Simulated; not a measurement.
Ca2AsI: energy along a strain

Ca2AsI, R-3m, a = 4.397 Å, c = 22.290 Å (as given, not relaxed at this level: -0.2 GPa, forces to 0.03 eV/Å). The structure is a COD entry; whether it is the stable form wasn't checked. The program: r2SCAN, PAW, 500 eV, Γ-centred 6×6×6 mesh on 4 atoms, Gaussian smearing 0.05 eV; no spin polarisation. Cell vectors (Å): 2.198 1.269 7.430; -2.198 1.269 7.430; 0.000 -2.539 7.430. The cell is strained by x per cent times the pattern (1 0 0 0 0 0) in the order xx yy zz yz xz xy (engineering shears), with fractional coordinates held. y is the free energy over the start, V0 = 31.101 Å³/atom. Points with a strain past 8.5 % were computed too (2) and aren't used here.

| x (%) | y (meV/atom) |
| --- | --- |
| -7.50 | ? |
| -5.00 | 17.91 |
| 0.00 | 0.00 |
| 2.50 | 5.56 |
| 5.00 | 19.02 |
| 7.50 | 39.24 |

Problem. Fit y = c1 x + c2 x² + c3 x³ to the other rows, get the stiffness along the pattern, and predict the missing energy.

Solution. Least squares on the rows shown. y = 0.45178 x + 0.73894 x² − 0.013554 x³. The clamped-ion stiffness p·C·p = 2 × 7.389 eV × 160.2 / 31.101 Å³ = 76 GPa, which is C11 in these axes (second derivative at the start, which stands under stress). At x = -7.50 the fit asked for gives 43.90 meV/atom. The run gave 44.58 meV/atom, so the fit is 0.68 meV/atom too low, 1.5 % of the span of the series, against an rms of 0.02 meV/atom on the fitted rows. The row lies outside the fitted range. With a term in x⁴ added, a fit to the same known rows (none to spare) predicts 44.43 meV/atom, so most of the miss is curvature that the known rows already hold.

Timing: 8 of the runs behind this (r2SCAN single point; inputs of 4 atoms) took 16 to 46 s of wall time each (median 43 s), on one thread of Arm Neoverse V1 or Arm Neoverse V2. Launch command: `dft run input.yaml --threads 1 --pin off --max-ram 2560MiB --backend cpu --events-out ev --progress --plain --runs-dir out`. The hosts were shared, and the program was a development build.
